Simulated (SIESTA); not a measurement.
Runs of SIESTA 5.4.2 on TiNCl. The structure is orthorhombic, space group Pmmn (No. 59). The conventional cell has a = 3.258 Å, b = 3.937 Å, c = 7.803 Å, α = 90.00°, β = 90.00°, γ = 90.00°. Ti (site symmetry mm2) is surrounded by 4 N at 2.01 Å. Cl (site symmetry mm2) is surrounded by 2 Ti at 2.42 Å. N (site symmetry mm2) is surrounded by 4 Ti at 2.01 Å. 

| task | level | potentials or basis | k mesh | gap on the mesh (eV) | pressure (GPa) | V0 of scaled cells (Å³/atom) | B0 (GPa) | largest force (eV/Å) |
| --- | --- | --- | --- | --- | --- | --- | --- | --- |
| band structure | LDA | PseudoDojo 0.4 standard (LDA files), DZP (energy shift 0.003 Ry; two zetas on semicore shells) | 8 × 7 × 4 | 0.48 | -3.3 | - | - | 0.57 |
| equation of state | PBEsol | PseudoDojo 0.4 standard (PBEsol files), DZP (energy shift 0.003 Ry; two zetas on semicore shells) | 6 × 5 × 3 | - | - | 16.69 | 128 | - |
| band structure | PBEsol | PseudoDojo 0.4 standard (PBEsol files), DZP (energy shift 0.003 Ry; two zetas on semicore shells) | 8 × 7 × 4 | (b) | 0.1 | - | - | (c) |
| equation of state | LDA | PseudoDojo 0.4 standard (LDA files), DZP (energy shift 0.003 Ry; two zetas on semicore shells) | 6 × 5 × 3 | - | - | (a) | 137 | - |

Alike in all rows: no spin polarisation; cell as given; smearing fermi-dirac 0.05 eV; grid cutoff 800 Ry; energy shift 0.003 Ry.

Question: Fill in the values left out.

Answer: (a) 16.27; (b) 0.51; (c) 0.44.

Caveats: the basis of atomic orbitals isn't converged, which shifts pressures, moduli and gaps; the cell was scaled at fixed shape and fractional positions, which overstates the stiffness of a crystal with free parameters, most of all of layers and chains (some runs).

A k mesh can miss the band edges.

Not every run made on this cell is shown here.

Wall-clock times with 6 atoms in the input: LDA band structure, 1.9 min; PBEsol band structure, 2 min; LDA equation of state, 12 min; PBEsol equation of state, 12 min. They ran on one thread of Arm Neoverse V1. Each time covers all that its run computed. The hosts were shared, so the times are rough.
